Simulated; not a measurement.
A 4-atom cell of NaHF2 started from a crystallographic database with hydrogen sites as listed, relaxed with r2SCAN+rVV10, was run in a PAW code under altered settings. All numbers are computed, without spin polarisation but where a row says otherwise.

```
Na H F
1.0
     1.69772    0.98018    4.56924
    -1.69772    0.98018    4.56924
     0.00000   -1.96035    4.56924
Na H F
1 1 2
Direct
  0.00000 0.00000 0.00000
  0.50000 0.50000 0.50000
  0.41724 0.41724 0.41724
  0.58276 0.58276 0.58276
```

The base run's other keys:
```yaml
kpoints:
  mp_grid: { grid: [4, 4, 4] }
hamiltonian:
  xc: hse06
scf:
  occupations: { method: fixed }
  n_extra_bands: 5
```

It takes 12 iterations with 897 plane waves at 420 eV and 13 k points, and leaves a mean stress of +1.37 GPa. The gap over this mesh is 9.315 eV. It ran on 4 threads of Arm Neoverse N1, on a shared host.

Outcomes, with energy and stress as changes against the base:
```
                                  setting    outcome  ΔF (meV/atom)  Δ mean stress (GPa)  gap on the mesh (eV)  iterations  wall time
PBE hybrid, exx coeff 0.35, omega 0.3 1/Å  converged              –                 -0.8                 9.748          14       11 s
PBE hybrid, exx coeff 0.05, omega 0.1 1/Å  converged              –                 +1.8                 7.651           9      9.3 s
    PBE hybrid, exx coeff 1.5, unscreened    refused              –                    –                     –           –     0.04 s
          scf.occupations: gaussian 0.001  converged            0.0                  0.0                 9.315          13       10 s
```
A dash marks a value that wasn't obtained or can't be compared. Stress is positive in compression. The base took 9.9 s.

- PBE hybrid, exx coeff 0.35, omega 0.3 1/Å. That is 35 % exact exchange, screened with ω = 0.3 1/Å, against HSE06's 25 % screened at 0.208 1/Å. The mean stress moves by -0.8 GPa and the gap on the mesh by +0.434 eV (to 9.748). Totals of different functionals aren't comparable.
- PBE hybrid, exx coeff 0.05, omega 0.1 1/Å. That is 5 % exact exchange, screened with ω = 0.1 1/Å, against HSE06's 25 % screened at 0.208 1/Å. The mean stress moves by +1.8 GPa and the gap on the mesh by -1.664 eV (to 7.651). Totals of different functionals aren't comparable. The program warns that on this mesh the truncation of the exchange isn't bounded, so part of the change can be an error of the mesh.
- PBE hybrid, exx coeff 1.5, unscreened. It is rejected at once. Error: invalid value for `hamiltonian.xc.exx.coeff`: must be finite and in (0, 1]; got 1.5

Within 1 meV an atom, 0.1 GPa and 0.005 eV of the base stay: scf.occupations: gaussian 0.001.

The program warns that its thresholds are loose for a hybrid's stress.

The meshes of the hybrids are coarse, so their gaps aren't converged to the digits shown.
